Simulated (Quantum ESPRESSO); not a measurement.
## SiO2: equation of state with LDA

Crystal: SiO2.

```xyz
12
Lattice="-5.1085 3.9790 2.4783 5.1085 -3.9790 2.4783 5.1085 3.9790 -2.4783" Properties=species:S:1:pos:R:3 pbc="T T T"
Si    4.0681   -2.8378    2.4783
Si    1.0404    6.8167    0.0000
Si    6.1489    1.1412    0.0000
Si   -1.0404    2.8378    2.4783
O     0.0000    0.0000    4.4891
O     0.0000    3.9790    2.0108
O     7.6628    0.6006   -0.2060
O    -2.5543    3.3784    2.2722
O     4.2980   -1.5167    1.5624
O     5.9190    1.5167    1.5624
O     5.9190    2.4623   -0.9158
O    -0.8105    1.5167    1.5624
```

- Program: Quantum ESPRESSO 7.5
- Task: equation of state
- Functional: LDA
- Potentials or basis: GBRV 1.5 LDA
- Cutoff: 612 eV
- Density cutoff: 4898 eV
- k mesh: 5 × 5 × 5
- Occupations: fermi-dirac, width 0.05 eV
- Spin: no spin polarisation
- Form of the LDA correlation: PZ81
- Mixing beta: 0.5
- Most SCF iterations: 120
- SCF threshold: 2.4e-09 Ry

```json
{"Equilibrium volume": "16.57 Å³/atom", "Bulk modulus at fixed shape and positions": "147 GPa", "Pressure derivative of the bulk modulus": "4.1"}
```

Energy against volume, from the lowest point:
```
volume (Å³/atom)  energy (meV/atom)
          15.784              18.13
          16.120               5.47
          16.456               0.00
          16.791               1.02
          17.127               7.90
          17.463              20.07
          17.799              36.99
```

All runs of the series together: 19 min on 2 threads of Arm Neoverse V1, with other jobs on the host.

Caveat: the cell was scaled at fixed shape and fractional positions, which overstates the stiffness of a crystal with free parameters, most of all of layers and chains.
